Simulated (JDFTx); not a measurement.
## MnSe under changes of volume

One of the cells (24.642 Å³/atom); the others are scaled copies at fixed shape and fractional positions:

```
Se Mn
1.0
     0.00000    2.91000    2.91000
     2.91000    0.00000    2.91000
     2.91000    2.91000    0.00000
Se Mn
1 1
Direct
  0.75000 0.75000 0.75000
  0.00000 0.00000 0.00000
```

- Program: JDFTx 1.7.0 (patched build)
- Functional: LDA
- Potentials or basis: PseudoDojo-SR-LDA-0.4.1-standard with smoothed tails
- Cutoff: 1306 eV
- Density cutoff: 10449 eV
- k mesh: 6 × 6 × 6
- Occupations: fermi-dirac, width 0.05 eV
- Spin: collinear spin, ferromagnetic start
- Starting moments: [0.0, 4.0] μB

```csv
volume (Å³/atom),energy over the lowest point (meV/atom),pressure (GPa),moment (μB per cell)
23.164,0.00,-0.9,4.60
23.656,3.54,-1.7,4.68
24.149,9.84,-2.6,4.71
24.642,19.31,-3.4,4.75
25.135,30.70,-4.0,4.80
25.628,43.55,-4.5,4.86
26.121,?,?,?
```

Problem. What does the run at 26.121 Å³/atom give?

Solution. Energy over the lowest point 57.58 meV/atom; pressure -4.9 GPa; moment 4.91 μB per cell.

Worked out: A Birch-Murnaghan fit of order 3 (a polynomial in V^(-2/3)) to the other rows has its minimum at 22.99 Å³/atom, just outside them, with B0 = V·E''(V) = 66 GPa (rough, since the energies scatter). It gives 57.73 meV/atom at 26.121 Å³/atom, against the run's 57.58, and -dE/dV = -4.8 GPa, against -4.9. A parabola through the other rows of the moment, of slope 0.0934 μB per Å³/atom there, extrapolates to 4.90 μB, against the run's 4.91.

Energies are extrapolated to zero smearing.

Caveats: a cell with one magnetic atom can't hold antiferromagnetic order, which such compounds often take.

Timing: 7 timed runs behind this (LDA equation of state; inputs of 2 atoms) took 2.4 to 3.5 min of wall time each (median 3.3 min), on 2 threads of Intel Xeon Platinum 8259CL (Skylake/Cascade Lake). Launch command: `jdftx -c 2 -i MnSe.in -o MnSe.out`. The hosts were shared with other jobs.
